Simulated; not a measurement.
Computed with DFT PBE, scalar-relativistic, plane waves, PAW. Cutoff 420 eV, Γ-centred meshes of about 0.25 Å⁻¹ or finer for metals and 0.3 Å⁻¹ for insulators (2π included), Gaussian smearing. No spin polarisation. Cell and atoms relax within the symmetry of the start, first on a coarse mesh.

One candidate of a structure search for LaB6 was a cell proposed by chemical analogy (Im-3m), with a guessed size:

```
La B
1.0
    -2.60000    2.60000    2.60000
     2.60000   -2.60000    2.60000
     2.60000    2.60000   -2.60000
La B
1 6
Cartesian
  0.0000 0.0000 0.0000
  2.6000 1.3000 0.0000
  1.3000 2.6000 0.0000
  1.3000 0.0000 2.6000
  2.6000 0.0000 1.3000
  0.0000 2.6000 1.3000
  0.0000 1.3000 2.6000
```

**Question.** Where does the relaxation end?

**Answer.** It goes from Im-3m at 10.0 Å³/atom to Im-3m at 9.6 Å³/atom. Conventional cell: a = 5.126 Å. La is surrounded by 24 B at 2.87 Å; B has 4 B at 1.81 Å, 2 B at 2.56 Å and 4 La at 2.87 Å.

```yaml
crystal:
  lattice:
    - [-2.56280, 2.56280, 2.56280]
    - [2.56280, -2.56280, 2.56280]
    - [2.56280, 2.56280, -2.56280]
  atoms:
    - { symbol: La, position: [0.00000, 0.00000, 0.00000] }
    - { symbol: B, position: [0.25000, 0.50000, 0.75000] }
    - { symbol: B, position: [0.50000, 0.25000, 0.75000] }
    - { symbol: B, position: [0.50000, 0.75000, 0.25000] }
    - { symbol: B, position: [0.25000, 0.75000, 0.50000] }
    - { symbol: B, position: [0.75000, 0.25000, 0.50000] }
    - { symbol: B, position: [0.75000, 0.50000, 0.25000] }
```

**Question.** How far does this end lie above the lowest LaB6 cell of the search, and what is that cell?

**Answer.** It lies 0.46 eV/atom above the lowest cell, into which a cell as deposited in COD also relaxes. Space group Pm-3m (No. 221), cubic, a = 4.155 Å. Around La lie 24 B at 3.05 Å; B is surrounded by 1 B at 1.66 Å, 4 B at 1.76 Å, 1 B at 2.49 Å and 4 La at 3.05 Å. Counting B atoms around La (those within 1.25 times the shortest such distance or 1.15 times the sum of covalent radii, 1.27 where that leaves under three), the guess's end and the lowest cell both have La 24. The guess's end and the lowest cell both hold B–B bonds in all directions. The lowest cell has 10.2 Å³/atom and no gap on its mesh; the guess's end has none either.

The guess's end is held by its symmetry and can be a saddle point. Forms with larger cells weren't tried and may lie lower. Some types were kept out of the candidates beforehand, so the set may lack a known form.

The search recovers the known hexaboride structure, with boron octahedra linked into a framework around La, and places the sodalite-like cage 0.46 eV/atom higher. La has 24 B neighbours in both, so the difference probably lies in the boron network. In the cage, each B has 4 B at 1.81 Å, a geometry suited to localised electron-pair bonds, but boron's valence electrons, even with those La can donate, are too few to fill them all. The octahedra avoid this shortage through multicentre bonding within each cluster, at 1.76 Å, and use ordinary electron-pair bonds only for the shorter 1.66 Å links between clusters.

The same count suggests different origins for the two missing gaps: incompletely filled framework bonding states in the cage, and in the hexaboride a surplus electron from trivalent La beyond what the boron framework needs. The cage is the denser form despite its longer nearest B–B contacts, so compression should narrow the enthalpy difference, but these energies don't show whether it would ever reverse the order.

Cost: 4 of the runs behind this (PBE cell relaxation; inputs of 7 atoms) took 2.2 to 8 s of wall time each, on one thread of Intel Xeon 6975P-C (Granite Rapids). Launch command: `dft run input.yaml --threads 1 --pin off --max-ram 2560MiB --backend cpu --events-out ev --progress --plain --runs-dir out`. The hosts were shared, and the program was a development build.
